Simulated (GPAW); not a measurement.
Crystal: MnS.

```
Mn S
1.0
     3.95358    0.00000    0.00000
    -1.97679    3.42390    0.00000
     0.00000    0.00000    6.34253
Mn S
2 2
Direct
  0.66667 0.33333 0.49884
  0.33333 0.66667 0.99884
  0.33333 0.66667 0.62615
  0.66667 0.33333 0.12615
```

The cell is a database's computed one.

| Property | Result |
| --- | --- |
| Program | GPAW 26.7.0 |
| Task | relaxation of cell and atoms |
| Functional | PBEint |
| Potentials or basis | PAW data sets generated in the run's folder for this functional |
| Cutoff | 600 eV |
| Basis | pw |
| k mesh | 5 × 5 × 3 |
| Occupations | fermi-dirac, width 0.05 eV |
| Spin | collinear spin, ferromagnetic start |
| Starting moments | [4.0, 4.0, 0.0, 0.0] μB |

At the start: pressure 1.2 GPa; volume 21.46 Å³/atom.

Task: Where does the relaxation end?

Result: Over 8 steps the energy falls by 5.7 meV/atom and the volume is 21.93 Å³/atom (+2.2 %); space group P6_3mc (No. 186, to 0.05 Å); moment 9.89 μB per cell.

Step by step:
| step | energy change (eV) | largest force (eV/Å) | pressure (GPa) | volume (Å³) |
| --- | --- | --- | --- | --- |
| 1 | 0.0000 | 0.2956 | 1.24 | 85.86 |
| 2 | -0.0069 | 0.2270 | 1.11 | 86.01 |
| 3 | -0.0198 | 0.0026 | 0.62 | 86.67 |
| 4 | -0.0204 | 0.0211 | 0.51 | 86.83 |
| 5 | -0.0212 | 0.0365 | 0.35 | 87.10 |
| 6 | -0.0222 | 0.0363 | 0.14 | 87.45 |
| 7 | -0.0228 | 0.0181 | -0.01 | 87.70 |
| 8 | -0.0230 | 0.0017 | -0.03 | 87.73 |

Final structure:
```
Mn S
1.0
     3.97543    0.00000    0.00000
    -1.98771    3.44282    0.00000
     0.00000    0.00000    6.40960
Mn S
2 2
Cartesian
  1.9877 1.1476 3.2181
  0.0000 2.2952 6.4229
  0.0000 2.2952 3.9927
  1.9877 1.1476 0.7879
```

Caveat: the k mesh is coarse (spacing up to 0.37 Å⁻¹), so the values aren't converged; each step starts from the last one's moments, so a moment once lost doesn't come back; the real-space grid changes only in steps as the cell moves; only a ferromagnetic start was run, and an antiferromagnetic order may lie lower in energy.

Time and hardware: the PBEint cell relaxation behind this (4 atoms in its input) took 4.9 min (wall time) on one thread of Intel Xeon Platinum 8581C (Emerald Rapids). The host was shared with other jobs.
